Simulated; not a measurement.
**Sb: the effect of functional**

Crystal: Sb.

```xyz
1
Lattice="-1.6075 1.6075 2.7651 1.6075 -1.6075 2.7651 1.6075 1.6075 -2.7651" Properties=species:S:1:pos:R:3 pbc="T T T"
Sb    0.0000    0.0000    0.0000
```

This isn't the form of Sb at room conditions, which is rhombohedral.

The cell isn't the ideal one: volume scaled by 1.06.

Alike in all runs:

| Quantity | Value |
| --- | --- |
| Program | unnamed code |
| Task | single point |
| Potentials or basis | all-electron LAPW, scalar-relativistic |
| Cutoff | 176 eV (chosen from the basis error) |
| Basis error allowed | 0.001 eV/atom |
| k mesh | 12 × 12 × 12 |
| Occupations | fermi-dirac, width 0.05 eV |
| Spin | no spin polarisation |

```tsv
functional	pressure (GPa)
LDA	-5.4
PBEsol	-4.4
r2SCAN	?
```

Task: What does the run with functional r2SCAN give?

Result: Pressure -2.2 GPa.

Runs at the PBE level aren't shown here.

Wall-clock times: LDA single point, 10 s; PBEsol single point, 11 s; r2SCAN single point, 12 s. They ran on one thread of Intel Xeon Platinum 8488C (Sapphire Rapids). This isn't a like-for-like benchmark. The hosts were shared, so the times are rough. The program was a development build.
